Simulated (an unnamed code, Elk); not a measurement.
**Li: Fourier components of the all-electron density**

```xyz
3
Lattice="1.5505 0.8952 7.5883 -1.5505 0.8952 7.5883 0.0000 -1.7904 7.5883" Properties=species:S:1:pos:R:3 pbc="T T T"
Li    0.0000    0.0000    0.0000
Li    0.0000    0.0000    5.0538
Li    0.0000    0.0000   17.7111
```

Atoms are numbered in the order listed.

Structure: COD 9017802, as refined from experiment and not relaxed.

Method: DFT, PBE, all-electron APW+lo, Dirac cores, scalar-relativistic bands (Elk 11.2.3 with local patches).

The runs use a Γ-centred 12×12×12 k mesh, Fermi–Dirac smearing of 0.0816 eV, R·Kmax = 8 on the mean sphere radius, lmax = 10, no spin polarisation; the unnamed code's LAPW agrees with Elk's plain run of this crystal in finding no gap (where the two part, Elk's levels and gaps are left out).

|F| is in electrons for the cell listed above (3 atoms), for atoms at rest (no thermal factor, no anomalous dispersion); h k l refer to that cell's reciprocal vectors, one member of each set of equal d and |F|.

| h k l | count | d (Å) | sin θ/λ (1/Å) | F modulus (e) |
| --- | --- | --- | --- | --- |
| 1 1 1 | 2 | 7.5883 | 0.066 | 0.02 |
| 2 2 2 | 2 | 3.7941 | 0.132 | ? |
| 0 1 0 | 6 | 2.6670 | 0.187 | ? |
| 0 1 1 | 6 | 2.6138 | 0.191 | 1.52 |
| 3 3 3 | 2 | 2.5294 | 0.198 | 5.17 |
| 2 1 1 | 6 | 2.4287 | 0.206 | 4.31 |
| 2 1 2 | 6 | 2.3131 | 0.216 | 4.28 |
| 2 3 2 | 6 | 2.0708 | 0.241 | 1.45 |
| 3 2 3 | 6 | 1.9531 | 0.256 | 2.12 |
| 4 4 4 | 2 | 1.8971 | 0.264 | 0.05 |
| 4 3 3 | 6 | 1.7365 | 0.288 | ? |
| 4 4 3 | 6 | 1.6393 | 0.305 | 1.30 |

**Question.** Fill in the row 0 1 0.

**Answer.** |F| = 2.35 e.

**Question.** Fill in the row 4 3 3.

**Answer.** |F| = 2.11 e.

**Question.** Fill in the row 2 2 2.

**Answer.** |F| = 0.03 e.

**Question.** What is F(000)?

**Answer.** The number of electrons in the cell, 9.

Wall times with 3 atoms in the input: unnamed code, 11 s on one thread (processor not recorded). The times give a sense of scale. Some hosts were shared, so the times are rough. The unnamed code was a development build.
